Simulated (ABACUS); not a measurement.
# HfCo (Pm-3m) in ABACUS: a series of runs

Runs on HfCo. Level: PBE. Tasks: equation of state.

Program: ABACUS 3.10.1. These are calculated values, not measurements. Logs are shortened: lines on timing, memory, paths and dates and some standing lists are left out, and cuts for length are marked.

## (1) The crystal as given

It takes space group Pm-3m (No. 221, cubic). The conventional cell has a = 3.164 Å, b = 3.164 Å, c = 3.164 Å, α = 90.00°, β = 90.00°, γ = 90.00°. Around Hf (site symmetry m-3m) lie 8 Co at 2.74 Å. Around Co (site symmetry m-3m) lie 8 Hf at 2.74 Å.

## (2) Equation of state, PBE, collinear spin, ferromagnetic start, 14.89 Å³/atom (volume scaled by 0.94)

INPUT reads:

```
INPUT_PARAMETERS
suffix              HfCo
calculation         scf
basis_type          lcao
pseudo_dir          ./
orbital_dir         ./
symmetry            1
dft_functional      pbe
ecutwfc             100
pseudo_rcut         10
nspin               2
nbands              20
ks_solver           genelpa
smearing_method     fd
smearing_sigma      0.00367493
scf_thr             1e-07
scf_nmax            100
mixing_type         broyden
mixing_beta         0.4
cal_force           1
cal_stress          1
out_mul             1
```

STRU reads:

```
ATOMIC_SPECIES
Hf 178.4900 Hf.upf
Co 58.9332 Co.upf

NUMERICAL_ORBITAL
Hf_confined-atom_8au_3s2p2d1f.orb
Co_confined-atom_7au_3s2p2d1f.orb

LATTICE_CONSTANT
1.8897261246

LATTICE_VECTORS
3.0994104480 0.0000000000 0.0000000000
0.0000000000 3.0994104480 0.0000000000
0.0000000000 0.0000000000 3.0994104480

ATOMIC_POSITIONS
Direct

Hf
0.0
1
0.5000000000 0.5000000000 0.5000000000 1 1 1 mag 0

Co
0.0
1
0.0000000000 0.0000000000 0.0000000000 1 1 1 mag 2
```

KPT reads:

```
K_POINTS
0
Gamma
8 8 8 0 0 0
```

Potentials or basis: PseudoDojo NC SR 0.4.1 PBE standard, DZP LCAO (the cutoffs set its grid).

Command:

```
$ OMP_NUM_THREADS=1 mpirun -np 4 abacus > log
```

running log:

```text
ABACUS v3.10.1

               Atomic-orbital Based Ab-initio Computation at UStc

 ------------------------------------------------------------------------------------

 READING GENERAL INFORMATION
                           global_out_dir = OUT.HfCo/
                           global_in_card = INPUT
                               pseudo_dir = ./
[... 8 lines left out ...]

 READING ATOM TYPE 1
                               atom label = Hf
                      L=0, number of zeta = 3
                      L=1, number of zeta = 2
                      L=2, number of zeta = 2
                      L=3, number of zeta = 1
             number of atom for this type = 1
               magnetization of element 1 = 0

 READING ATOM TYPE 2
                               atom label = Co
                      L=0, number of zeta = 3
                      L=1, number of zeta = 2
                      L=2, number of zeta = 2
                      L=3, number of zeta = 1
             number of atom for this type = 1
               magnetization of element 2 = 2

                        TOTAL ATOM NUMBER = 2
DIRECT COORDINATES
    atom                   x                   y                   z     mag                  vx                  vy                  vz
taud_Hf1            0.5000000000        0.5000000000        0.5000000000  0.0000        0.0000000000        0.0000000000        0.0000000000
taud_Co1            0.0000000000        0.0000000000        0.0000000000  2.0000        0.0000000000        0.0000000000        0.0000000000

                          Volume (Bohr^3) = 200.925
                             Volume (A^3) = 29.774

 Lattice vectors: (Cartesian coordinate: in unit of a_0)
             +3.09941                  +0                  +0
                   +0            +3.09941                  +0
                   +0                  +0            +3.09941
 Reciprocal vectors: (Cartesian coordinate: in unit of 2 pi/a_0)
            +0.322642                  -0                  +0
                   -0           +0.322642                  -0
                   +0                  -0           +0.322642
 The esolver type has been set to : ksdft_lcao

                PAO radial cut off (Bohr) = 10

 Read in pseudopotential file is Hf.upf
                     pseudopotential type = NC
          exchange-correlation functional = PBE
                 nonlocal core correction = 1
                        valence electrons = 12
                                     lmax = 3
                           number of zeta = 4
                     number of projectors = 8
                           L of projector = 0
                           L of projector = 0
                           L of projector = 1
                           L of projector = 1
                           L of projector = 2
                           L of projector = 2
                           L of projector = 3
                           L of projector = 3
                PAO radial cut off (Bohr) = 10

 Read in pseudopotential file is Co.upf
                     pseudopotential type = NC
          exchange-correlation functional = PBE
                 nonlocal core correction = 1
                        valence electrons = 17
                                     lmax = 2
                           number of zeta = 4
                     number of projectors = 6
                           L of projector = 0
                           L of projector = 0
                           L of projector = 1
                           L of projector = 1
                           L of projector = 2
                           L of projector = 2
     initial pseudo atomic orbital number = 20
 The readin total magnetization is 2

 SETUP THE ELECTRONS NUMBER
            electron number of element Hf = 12
      total electron number of element Hf = 12
            electron number of element Co = 17
      total electron number of element Co = 17
            AUTOSET number of electrons:  = 29
                           occupied bands = 15
                                   NLOCAL = 52
                                   NBANDS = 20
                                   NBANDS = 20
                                   NLOCAL = 52

%%%%%%%%%%%%%%%%%%%%%%%%%%%%%%%%%%%%%%%%%%%%%%%%%%%%%%%%%%%%%%%%%%%%%%%%%%%%%%%%%%%%%%%%%%%%%%%%%%%%%%%%%%
 Warning: the number of valence electrons in pseudopotential > 4 for Hf: [Xe] 4f14 5d2 6s2
 Warning: the number of valence electrons in pseudopotential > 9 for Co: [Ar] 3d7 4s2
 Pseudopotentials with additional electrons can yield (more) accurate outcomes, but may be less efficient.
 If you're confident that your chosen pseudopotential is appropriate, you can safely ignore this warning.
[... 71 lines left out ...]
                     BRAVAIS LATTICE NAME = 01. Cubic P (simple)
                                    ibrav = 1
                       right hand lattice = 1
(for k-lattice: )
                             BRAVAIS TYPE = 1
                     BRAVAIS LATTICE NAME = 01. Cubic P (simple)
                                    ibrav = 1
                       right hand lattice = 1
                        ROTATION MATRICES = 48
                               nkstot_ibz = 35
K-POINTS REDUCTION ACCORDING TO SYMMETRY
     IBZ    DIRECT_X    DIRECT_Y    DIRECT_Z  WEIGHT  ibz2bz
       1  0.00000000  0.00000000  0.00000000  0.0020       0
       2  0.12500000  0.00000000  0.00000000  0.0117       1
       3  0.25000000  0.00000000  0.00000000  0.0117       2
       4  0.37500000  0.00000000  0.00000000  0.0117       3
       5  0.50000000  0.00000000  0.00000000  0.0059       4
       6  0.12500000  0.12500000  0.00000000  0.0234       9
[... 22 lines left out ...]
      29  0.37500000  0.37500000  0.25000000  0.0469     155
      30  0.50000000  0.37500000  0.25000000  0.0469     156
[... 5 further k points ...]

                               nkstot now = 35
[... K-POINTS DIRECT COORDINATES: 35 rows ...]

           k-point number in this process = 35
       minimum distributed K point number = 35
[... stars of the k points ...]
                             nks(nspin=2) = 70
                          nkstot(nspin=2) = 70

[... K-POINTS CARTESIAN COORDINATES: 70 rows ...]

[... K-POINTS DIRECT COORDINATES: 70 rows ...]

 SETUP PLANE WAVES FOR WAVE FUNCTIONS
     energy cutoff for wavefunc (unit:Ry) = 100
              fft grid for wave functions = [ 40, 40, 40 ]
                    number of plane waves = 4385
                         number of sticks = 325

 PARALLEL PW FOR WAVE FUNCTIONS
     PROC   COLUMNS(POT)             PW
        1             82           1098
        2             81           1095
        3             81           1097
        4             81           1095
 --------------- sum -------------------
        4            325           4385

 SET NONLOCAL PSEUDOPOTENTIAL PROJECTORS
 SET NONLOCAL PSEUDOPOTENTIAL PROJECTORS
 max number of nonlocal projetors among all species is 8

 -------------------------------------------
 SELF-CONSISTENT
 -------------------------------------------

 SETUP SEARCHING RADIUS FOR PROGRAM TO SEARCH ADJACENT ATOMS
                  longest orb rcut (Bohr) = 8
   longest nonlocal projector rcut (Bohr) = 2.46
                     search radius (Bohr) = 20.9
              searching radius is (Bohr)) = 20.9
         searching radius unit is (Bohr)) = 1.89
                         PeriodicBoundary = 1
                        Radius(unit:lat0) = 11.1
                                   glayer = [ 5, 5, 5 ]
                             glayer_minus = [ 4, 4, 4 ]

Find the coordinate range of the input atom(unit:lat0).
                                  min_tau = [ -12.4, -12.4, -12.4 ]
                                  max_tau = [ 13.9, 13.9, 13.9 ]
                                BoxNumber = [ 9, 9, 9 ]

 SETUP EXTENDED REAL SPACE GRID FOR GRID INTEGRATION
                          real space grid = [ 40, 40, 40 ]
                 big cell numbers in grid = [ 8, 8, 8 ]
             meshcell numbers in big cell = [ 5, 5, 5 ]
                        extended fft grid = [ 11, 11, 11 ]
                dimension of extened grid = [ 31, 31, 31 ]
                            UnitCellTotal = 125
              Atom number in sub-FFT-grid = 2
    Local orbitals number in sub-FFT-grid = 52
                                ParaV.nnr = 58474
                                 init_chg = atomic

 LCAO ALGORITHM --------------- ION=   1  ELEC=   1--------------------------------
          total magnetism (Bohr mag/cell) = 0.601148
       absolute magnetism (Bohr mag/cell) = 0.725356
                        nelec for spin up = 14.8006
                      nelec for spin down = 14.1994
[... 256 lines left out ...]
 Density error is 3.93078116546e-08
----------------------------------------------------------
     Energy           Rydberg                 eV
----------------------------------------------------------
 E_KohnSham     -418.9455737994      -5700.0469555519
 E_KS(sigma->0) -418.9449051741      -5700.0378584369
 E_Harris       -418.9455772834      -5700.0470029533
 E_band         -25.5331710009       -347.3966136203
 E_one_elec     -172.1628873292      -2342.3962518086
 E_Hartree      103.5336118015       1408.6470550211
 E_xc           -84.6960632022       -1152.3490577181
 E_Ewald        -265.6188978189      -3613.9305068163
 E_entropy(-TS) -0.0013372508        -0.0181942300
 E_descf        0.0000000000         0.0000000000
 E_exx          0.0000000000         0.0000000000
 E_Fermi        1.3490375958         18.3545981190
----------------------------------------------------------

 charge density convergence is achieved
 final etot is -5700.0469556 eV
 EFERMI = 18.354598119 eV

 STATE ENERGY(eV) AND OCCUPATIONS    NSPIN == 2
SPIN UP :
 1/35 kpoint (Cartesian) = 0.0000 0.0000 0.0000 (847 pws)
       1       -76.6064     0.00195312
       2       -43.5393     0.00195312
       3       -39.8855     0.00195312
       4       -39.8855     0.00195312
       5       -39.8855     0.00195312
       6       -11.9962     0.00195312
[... 122 lines left out ...]
      19        23.6354    3.17157e-48
      20        26.3280    1.29858e-71

[... levels at 64 further k points ...]

-------------------------------------------------
 Total Magnetism (uB)
-------------------------------------------------
                        Hf1        -0.0000001629
                        Co1         0.0000003458
-------------------------------------------------

 correction force for each atom along direction 1 is 3.87536e-14
 correction force for each atom along direction 2 is -1.91445e-14
 correction force for each atom along direction 3 is -2.45414e-14
------------------------------------------------------------------------------------------
 TOTAL-FORCE (eV/Angstrom)
------------------------------------------------------------------------------------------
                       Hf1         0.0000000000         0.0000000000         0.0000000000
                       Co1         0.0000000000         0.0000000000         0.0000000000
------------------------------------------------------------------------------------------

----------------------------------------------------------------
 TOTAL-STRESS (KBAR)
----------------------------------------------------------------
        99.0633446322        -0.0000000000        -0.0000000000
         0.0000000000        99.0633446322        -0.0000000000
        -0.0000000000        -0.0000000000        99.0633446322
----------------------------------------------------------------
 TOTAL-PRESSURE: 99.063345 KBAR

 --------------------------------------------
 !FINAL_ETOT_IS -5700.0469555519048299 eV
 --------------------------------------------
```

Run time: 25 s. Hardware: 4 MPI ranks of AMD EPYC 7B13 (Zen 3), shared host; peak memory 0.56 GiB.

What came out:

```
Free energy            : -5700.0470 eV
Pressure               : 9.9 GPa
Band gap on the k mesh : none (metal or under the smearing width)
Net moment             : 0.00 μB per cell
Absolute moment        : 0.00 μB per cell
Mulliken charges       : Hf +0.38; Co -0.38 e
```

Caveat: the atomic orbitals were generated for these runs and aren't a published set; Mulliken charges move with the basis; the starting moments collapsed, and a magnetic state may lie lower; the basis of atomic orbitals isn't converged, which shifts pressures, moduli and gaps.

(Continued in part 2 of 2.)
